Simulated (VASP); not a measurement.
# NiH (Fm-3m) in VASP: a series of runs

Runs on NiH. Level: PBEsol. Tasks: single point.

Everything below comes from runs of VASP 6.6.1. Logs are shortened: lines on timing, memory, paths and dates and some standing lists are left out, and cuts for length are marked.

### Step 1. Starting point

It takes space group Fm-3m (No. 225, cubic). Conventional cell: a = 3.677 Å, b = 3.677 Å, c = 3.677 Å, α = 90.00°, β = 90.00°, γ = 90.00°. Around Ni (site symmetry m-3m) lie 6 H at 1.84 Å. H (site symmetry m-3m) has 6 Ni at 1.84 Å as nearest neighbours.

The cell comes from a database or a generator and needn't be the stable form of this composition.

### Step 2. Single point, PBEsol, collinear spin, typed start

Input file INCAR:

```
  ALGO = Normal
  EDIFF = 1E-6
  ENCUT = 520
  GGA = PS
  ISIF = 2
  ISMEAR = 1
  ISPIN = 2
  LASPH = T
  LCHARG = F
  LMAXMIX = 4
  LORBIT = 11
  LREAL = F
  LWAVE = F
  MAGMOM = 1 0
  NBANDS = 16
  NELM = 150
  PREC = Accurate
  SIGMA = 0.1
```

Input file KPOINTS:

```
k-points
0
Gamma
  11 11 11
```

Input file POSCAR:

```
NiH
1.0
    0.0000000000      1.8386710000      1.8386710000
    1.8386710000      0.0000000000      1.8386710000
    1.8386710000      1.8386710000      0.0000000000
Ni H
1 1
Direct
    0.0000000000      0.0000000000      0.0000000000
    0.5000000000      0.5000000000      0.5000000000
```

Potentials or basis: VASP PAW PBE potentials, release 64 (Ni, H).

Started as:

```sh
cat potpaw_PBE.64/Ni/POTCAR potpaw_PBE.64/H/POTCAR > POTCAR
mpirun -np 1 vasp_std > vasp.out
```

OUTCAR:

```text
EDIFF = 1E-6
   ENCUT = 520
   GGA = PS
   ISIF = 2
   ISMEAR = 1
   ISPIN = 2
   LASPH = T
   LORBIT = 11
   LREAL = F
   NELM = 150
   PREC = Accurate

 ion  position               nearest neighbor table
   1  0.000  0.000  0.000-   2 1.84   2 1.84   2 1.84   2 1.84   2 1.84   2 1.84
   2  0.500  0.500  0.500-   1 1.84   1 1.84   1 1.84   1 1.84   1 1.84   1 1.84

  LATTYP: Found a face centered cubic cell.
 ALAT       =     3.6773420000

  Lattice vectors:

 A1 = (   0.0000000000,   1.8386710000,   1.8386710000)
 A2 = (   1.8386710000,   0.0000000000,   1.8386710000)
 A3 = (   1.8386710000,   1.8386710000,   0.0000000000)

Analysis of symmetry for initial positions (statically):
=====================================================================
 Subroutine PRICEL returns:
 Original cell was already a primitive cell.

 Routine SETGRP: Setting up the symmetry group for a
 face centered cubic supercell.

 Subroutine GETGRP returns: Found 48 space group operations
 (whereof 48 operations were pure point group operations)
 out of a pool of 48 trial point group operations.

The static configuration has the point symmetry O_h .

Analysis of symmetry for dynamics (positions and initial velocities):
=====================================================================
 Subroutine PRICEL returns:
 Original cell was already a primitive cell.

 Routine SETGRP: Setting up the symmetry group for a
 face centered cubic supercell.

 Subroutine GETGRP returns: Found 48 space group operations
 (whereof 48 operations were pure point group operations)
 out of a pool of 48 trial point group operations.

The dynamic configuration has the point symmetry O_h .

Analysis of structural, dynamic, and magnetic symmetry:
=====================================================================
 Subroutine PRICEL returns:
 Original cell was already a primitive cell.

 Routine SETGRP: Setting up the symmetry group for a
 face centered cubic supercell.

 Subroutine GETGRP returns: Found 48 space group operations
 (whereof 48 operations were pure point group operations)
 out of a pool of 48 trial point group operations.

The overall configuration has the point symmetry O_h .

 Subroutine INISYM returns: Found 48 space group operations
 (whereof 48 operations are pure point group operations),
 and found     1 'primitive' translations

[... 110 lines left out ...]
   EFERMI_NEDOS =   21; number of points for ismear=-14 and -15
   IALGO  =     38    algorithm
   IMIX   =      4    mixing-type and parameters
     AMIX     =   0.40;   BMIX     =  1.00
     AMIX_MAG =   1.60;   BMIX_MAG =  1.00
  volume/ion in A,a.u.               =       6.22        41.95
  Fermi-wavevector in a.u.,A,eV,Ry     =   1.571659  2.970005 33.607921  2.470113
  Thomas-Fermi vector in A             =   2.673210
   LORBIT       =     11    0 simple, 1 ext, 2 COOP (PROOUT), +10 PAW based schemes
   GGA     = PS    functional components
   LHFCALC =     F    Hartree Fock is set to
   AEXX    =    0.0000 exact exchange contribution
   IVDW    =     0    specifies the selected vdW correction
   LEPSILON=     F    determine dielectric tensor
   LRPA    =     F    only Hartree local field effects (RPA)
 spin polarized calculation
 Methfessel and Paxton  Order N= 1 SIGMA  =   0.10
  energy-cutoff  :      520.00
  volume of cell :       12.43
 maximum number of plane-waves:       342
   NGX =  9   NGY =  9   NGZ =  9

 number of electron      11.0000008 magnetization       0.0003333

 number of electron      11.0000008 magnetization      -0.0011862

 Free energy of the ion-electron system (eV)
  ---------------------------------------------------
  ext. energy  EPLUGINS =         0.00000000
  ---------------------------------------------------
  free energy    TOTEN  =        -9.68206377 eV

  energy without entropy =       -9.68247363  energy(sigma->0) =       -9.68220039

 E-fermi :   9.3688     XC(G=0): -13.4902

 val. band max:        9.2959268434   @ k =   0.4545   0.3636   0.0909
 cond. band min:       9.3898221191   @ k =  -0.4545   0.1818   0.0909
 fundamental gap:      0.0938952757
 Fermi energy:         9.3687508250

 spin component 1

 k-point     1 :       0.0000    0.0000    0.0000
  band No.  band energies     occupation
      1      -3.1277      1.00000
      2       7.3142      1.00000
      3       7.3142      1.00000
      4       7.3142      1.00000
      5       8.1706      1.00000
      6       8.1706      1.00000
[... 435 lines left out ...]
      5       7.8971      1.00000
      6       8.8208      1.00000
[... 8 lines left out ...]
     15      45.2893      0.00000
     16      47.6089      0.00000

 [... further k-points ...]

 spin component 2

 k-point     1 :       0.0000    0.0000    0.0000
  band No.  band energies     occupation
      1      -3.1278      1.00000
      2       7.3136      1.00000
      3       7.3136      1.00000
      4       7.3136      1.00000
      5       8.1696      1.00000
      6       8.1696      1.00000
[... 435 lines left out ...]
      5       7.8964      1.00000
      6       8.8199      1.00000
[... 8 lines left out ...]
     15      45.2893      0.00000
     16      47.6087      0.00000

 [... further k-points ...]
[... 5 lines left out ...]
  --------------------------------------------------------------------------------------
  -------------------------------------------------------------------------------------
  Total       -0.0951693     -0.0951693     -0.0951693      0.0000000      0.0000000     -0.0000000
  in kB      -12.2649408    -12.2649408    -12.2649408      0.0000000      0.0000000     -0.0000000
  external PRESSURE =     -12.2649408 kB  Pullay stress =       0.0000000 kB

 VOLUME and BASIS-vectors are now :
 -----------------------------------------------------------------------------
  energy-cutoff  :      520.00
  volume of cell :       12.43
      direct lattice vectors                 reciprocal lattice vectors
     0.000000000  1.838671000  1.838671000    -0.271935545  0.271935545  0.271935545
     1.838671000  0.000000000  1.838671000     0.271935545 -0.271935545  0.271935545
     1.838671000  1.838671000  0.000000000     0.271935545  0.271935545 -0.271935545

 POSITION                                       TOTAL-FORCE (eV/Angst)
 -----------------------------------------------------------------------------------
      0.00000      0.00000      0.00000        -0.000000     -0.000000     -0.000000
      1.83867      1.83867      1.83867         0.000000      0.000000      0.000000
 -----------------------------------------------------------------------------------
    total drift:                                0.000000     -0.000000     -0.000000

  FREE ENERGIE OF THE ION-ELECTRON SYSTEM (eV)
  ---------------------------------------------------
  free  energy   TOTEN  =        -9.6820637702 eV

  energy  without entropy=       -9.6824736301  energy(sigma->0) =       -9.68220039

 total charge

# of ion       s       p       d       tot
------------------------------------------
    1        0.418   0.547   8.506   9.471
    2        0.488   0.038   0.000   0.526
--------------------------------------------------
tot          0.906   0.584   8.506   9.997

 magnetization (x)

# of ion       s       p       d       tot
------------------------------------------
    1        0.000   0.000  -0.000  -0.000
    2       -0.000   0.000   0.000  -0.000
--------------------------------------------------
tot          0.000   0.000  -0.000  -0.000
```

Wall time 13 s (1 thread of Intel Xeon 6975P-C (Granite Rapids), shared host); peak memory 0.14 GiB.

Results:

- Free energy: -9.6821 eV
- Pressure: -1.2 GPa
- Band gap on the k mesh: none (metal or under the smearing width)
- Net moment: 0.00 μB per cell
- Valence electrons inside the program's atomic spheres: Ni 9.47; H 0.53

Caveat: the PAW data sets were made with another functional, which shifts forces and pressure a little.

### Step 3. Single point, PBEsol, collinear spin, typed start

This run uses another cell than the first one, of 6.46 Å³/atom, 1.040 times its volume.

Input file INCAR:

```
PREC = Accurate
ENCUT = 520
EDIFF = 1E-6
ISMEAR = 1
SIGMA = 0.1
LREAL = F
LASPH = T
NELM = 150
ALGO = Normal
ISIF = 2
LWAVE = F
LCHARG = F
ISPIN = 2
MAGMOM = 1 0
LORBIT = 11
LMAXMIX = 4
GGA = PS
NBANDS = 16
```

Input file KPOINTS:

```
Automatic mesh
0
Gamma
  11 11 11
```

Input file POSCAR:

```
NiH
1.0
    0.0000000000      1.8628668142      1.8628668142
    1.8628668142      0.0000000000      1.8628668142
    1.8628668142      1.8628668142      0.0000000000
Ni H
1 1
Direct
    0.0000000000      0.0000000000      0.0000000000
    0.5000000000      0.5000000000      0.5000000000
```

Potentials or basis: VASP PAW PBE potentials, release 64 (Ni, H).

Started as:

```sh
cat potpaw_PBE.64/Ni/POTCAR potpaw_PBE.64/H/POTCAR > POTCAR
mpirun -np 1 vasp_std > vasp.out
```

OUTCAR:

```text
PREC = Accurate
   ENCUT = 520
   EDIFF = 1E-6
   ISMEAR = 1
   LREAL = F
   LASPH = T
   NELM = 150
   ISIF = 2
   ISPIN = 2
   LORBIT = 11
   GGA = PS

 ion  position               nearest neighbor table
   1  0.000  0.000  0.000-   2 1.86   2 1.86   2 1.86   2 1.86   2 1.86   2 1.86
   2  0.500  0.500  0.500-   1 1.86   1 1.86   1 1.86   1 1.86   1 1.86   1 1.86

  LATTYP: Found a face centered cubic cell.
 ALAT       =     3.7257336284

  Lattice vectors:

 A1 = (   0.0000000000,   1.8628668142,   1.8628668142)
 A2 = (   1.8628668142,   0.0000000000,   1.8628668142)
 A3 = (   1.8628668142,   1.8628668142,   0.0000000000)

Analysis of symmetry for initial positions (statically):
=====================================================================
 Subroutine PRICEL returns:
 Original cell was already a primitive cell.

 Routine SETGRP: Setting up the symmetry group for a
 face centered cubic supercell.

 Subroutine GETGRP returns: Found 48 space group operations
 (whereof 48 operations were pure point group operations)
 out of a pool of 48 trial point group operations.
[... 650 lines left out ...]
  band No.  band energies     occupation
      1      -3.3051      1.00000
      2       6.8786      1.00000
      3       6.8786      1.00000
      4       6.8786      1.00000
      5       7.6807      1.00000
      6       7.6807      1.00000
[... 435 lines left out ...]
      5       7.4282      1.00000
      6       8.2949      1.00000
[... 8 lines left out ...]
     15      43.9550      0.00000
     16      46.1349      0.00000

 [... further k-points ...]
[... 5 lines left out ...]
  --------------------------------------------------------------------------------------
  -------------------------------------------------------------------------------------
  Total       -0.7287868     -0.7287868     -0.7287868     -0.0000000      0.0000000     -0.0000000
  in kB      -90.3099593    -90.3099593    -90.3099593     -0.0000000      0.0000000     -0.0000000
  external PRESSURE =     -90.3099593 kB  Pullay stress =       0.0000000 kB

 VOLUME and BASIS-vectors are now :
 -----------------------------------------------------------------------------
  energy-cutoff  :      520.00
  volume of cell :       12.93
      direct lattice vectors                 reciprocal lattice vectors
     0.000000000  1.862866814  1.862866814    -0.268403515  0.268403515  0.268403515
     1.862866814  0.000000000  1.862866814     0.268403515 -0.268403515  0.268403515
     1.862866814  1.862866814  0.000000000     0.268403515  0.268403515 -0.268403515

 POSITION                                       TOTAL-FORCE (eV/Angst)
 -----------------------------------------------------------------------------------
      0.00000      0.00000      0.00000         0.000000      0.000000      0.000000
      1.86287      1.86287      1.86287        -0.000000     -0.000000     -0.000000
 -----------------------------------------------------------------------------------
    total drift:                                0.000000     -0.000000     -0.000000

  FREE ENERGIE OF THE ION-ELECTRON SYSTEM (eV)
  ---------------------------------------------------
  free  energy   TOTEN  =        -9.6660862810 eV

  energy  without entropy=       -9.6664773177  energy(sigma->0) =       -9.66621663

 total charge

# of ion       s       p       d       tot
------------------------------------------
    1        0.402   0.511   8.483   9.396
    2        0.479   0.035   0.000   0.514
--------------------------------------------------
tot          0.882   0.545   8.483   9.910

 magnetization (x)

# of ion       s       p       d       tot
------------------------------------------
    1        0.000   0.000  -0.001  -0.001
    2       -0.000   0.000   0.000  -0.000
--------------------------------------------------
tot          0.000   0.000  -0.001  -0.001
```

Run time: 13 s. Hardware: 1 thread of Intel Xeon 6975P-C (Granite Rapids), shared host; peak memory 0.14 GiB.

Results:

```
Free energy                                           : -9.6661 eV
Pressure                                              : -9.0 GPa
Band gap on the k mesh                                : none (metal or under the smearing width)
Net moment                                            : 0.00 μB per cell
Valence electrons inside the program's atomic spheres : Ni 9.40; H 0.51
```

Caveat: the PAW data sets were made with another functional, which shifts forces and pressure a little.

(Continued in part 2 of 2.)
